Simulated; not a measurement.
# YSi2Pd2, a database entry at a rescaled volume

```xyz
5
Lattice="0.0000 4.1161 0.0000 4.1161 0.0000 0.0000 2.0580 2.0580 -4.9104" Properties=species:S:1:pos:R:3 pbc="T T T"
Y     0.0000    0.0000    0.0000
Pd    2.0580    4.1161   -2.4552
Pd    4.1161    2.0580   -2.4552
Si    2.0580    2.0580   -1.2276
Si    4.1161    4.1161   -3.6828
```

Method: PBE, no spin polarisation; PAW, plane waves to 420 eV, 9×9×9 Γ-centred mesh, fermi-dirac occupations (width 0.1 eV), atoms fixed.

**Forces.** The largest is on Si4 (and as large on other atoms): 1.49 eV/Å, components (0.00, 0.00, 1.49). It makes 121° with the line to a nearest neighbour, Pd2 at 2.40 Å.
**Charges.** Bader charges in e: Y +1.67, Si +0.09, Pd -0.93. In the mean Y gives up most and Pd takes most.
**Electronic structure.** It is a metal, with about 2.4 states/eV a cell as the mean within 0.25 eV of the Fermi level, mostly Si p (31 %), Y d (31 %) and Pd d (28 %).
**Formation energy.** -0.92 eV an atom against the elements' usual phases (free molecules for gases, crystals otherwise, with no correction for O₂ or N₂), so it is bound against them; other compounds may still compete. Relaxing would lower it.
**Stress.** The pressure is 7.0 GPa (compression positive), so with the atoms held at these fractions the cell would first expand; the forces are large, so a full relaxation may end otherwise. The principal stresses 4.5, 8.2, 8.2 GPa differ, so its shape would change too.

Origin: a database entry at a rescaled volume.

The run behind this (5 atoms in its input) took 60 s of wall time on one thread (processor not recorded). The program was a development build.
